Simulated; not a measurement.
**Debugging a calculation of NiO₂**

The input below was meant for crystalline NiO₂, with r2SCAN, plane waves and PAW.

```yaml
crystal:
  lattice:
    - [2.4377, -1.40705, 0.0]
    - [2.4377, 1.40705, 0.0]
    - [-1.60732, 0.0, 4.52531]
  atoms:
    - { symbol: Ni, position: [0.738, 0.738, 0.231] }
    - { symbol: O, position: [0.0, 0.0, 0.0] }
    - { symbol: O, position: [0.262, 0.262, 0.769] }
basis:
  ecutwfc: 500
kpoints:
  mp_grid: { grid: [12, 12, 6] }
hamiltonian:
  xc: r2scan
scf:
  occupations: { method: gaussian, width: 0.1 }
  max_iter: 72
output:
  forces: true
  stress: true
  eigenvalues: true
```

Command:

```bash
dft run input.yaml --threads 1 --pin off --max-ram 2560MiB --backend cpu --events-out ev --progress --plain --runs-dir out
```

From the log (HF is the Harris–Foulkes energy, dr2 the density residual in eV):

```text
Crystal: 3 atoms, lattice volume = 31.043 Å³
Basis set: ecut = 500 eV, 791 PW (Γ), exchange–correlation on 96×96×144 points (64 copies of the dense FFT grid, shifted against one another)
Bands: 19, of which v1, the nominal top of the filled ones, is band 15 counted from 1 (14 counted from 0)
Symmetry: 2 space group operations
Space group: Cm (ITA 8), of the structure as read, at distance tolerance 3.1e-5 Å
k-points: 242 of 864 (time reversal used)
PAW frozen core: Ni, regenerated for the run's functional (the file was generated under x = pbe(κ = 0.804, μ = 0.2195), c = pbe(β = 0.0667))
PAW frozen core: O, regenerated for the run's functional (the file was generated under x = pbe(κ = 0.804, μ = 0.2195), c = pbe(β = 0.0667))
Initial density: superposition of atomic densities, corrected by the library's trained network
SCF iter   1: HF=-6973.545007 eV  Δρ=2.85e-2  dr2=1.70e-1  dr2_τ=5.98e-2
SCF iter   2: HF=-6973.654428 eV  Δρ=6.23e-2  dr2=9.32e-1  dr2_τ=1.05e-2  recentre
SCF iter   3: HF=-6973.604031 eV  Δρ=2.26e-2  dr2=1.10e-1  dr2_τ=4.55e-3
SCF iter   4: HF=-6973.598436 eV  Δρ=8.55e-3  dr2=2.08e-2  dr2_τ=2.85e-4
SCF iter   5: HF=-6973.597628 eV  Δρ=1.93e-3  dr2=9.61e-4  dr2_τ=1.04e-5
SCF iter   6: HF=-6973.597589 eV  Δρ=5.97e-4  dr2=9.27e-5  dr2_τ=2.12e-6
SCF iter   7: HF=-6973.597589 eV  Δρ=5.17e-5  dr2=1.05e-6  dr2_τ=1.68e-7
SCF iter   8: F=-6973.597589 eV  HF=-6973.597589 eV  Δρ=1.87e-5  dr2=6.61e-8  dr2_τ=2.88e-9
SCF 1 converged in 8 iterations: F = -6973.597589 eV  dr2 = 6.61e-8
SCF converged after 8 iterations
Free energy (F): -6973.597589 eV
E sigma→0 (E₀):  -6973.593546 eV
Entropy (-TS):   -0.008085 eV (-2.695 meV/atom)
Fermi energy:    8.610068 eV
--- Forces (eV/Å), atoms counted from 1 ---
  atom   1  Ni     0.14726032    -0.00000000     0.76972457
  atom   2  O     -0.28585469    -0.00000000     3.12799502
  atom   3  O      0.13861088     0.00000000    -3.89754397
--- Stress (GPa, compression-positive) ---
        4.866387       0.000000       0.603824
        0.000000       5.246366       0.000000
        0.603822       0.000000      -3.754593
  P = ⅓ Tr σ = 2.1194 GPa (21.194 kbar)
```

Task: The run converged, but its numbers aren't those of the intended crystal and state. Why?

Result: The fault is two atoms' positions swapped. Two unlike atoms sit on each other's sites. The cure is the atoms on their own sites.

Mended input, as a difference (which also takes the smearing and iteration limit of the reference run):

```diff
 crystal:
   atoms:
-    - { symbol: Ni, position: [0.738, 0.738, 0.231] }
-    - { symbol: O, position: [0.0, 0.0, 0.0] }
+    - { symbol: Ni, position: [0.0, 0.0, 0.0] }
+    - { symbol: O, position: [0.738, 0.738, 0.231] }
 scf:
-  occupations: { method: gaussian, width: 0.1 }
-  max_iter: 72
+  occupations: { method: gaussian, width: 0.02 }
```

The mended run converges, with a pressure of -18.41 GPa, a largest force of 2.226 eV/Å, a gap on the mesh of 1.15 eV. The faulty run's energy lay 2.00 eV per atom higher.

Time of the mended run: 43 s on 1 thread of Intel(R) Xeon(R) Processor @ 2.50GHz (Skylake/Cascade Lake), with other jobs on the host, peak memory 0.53 GiB.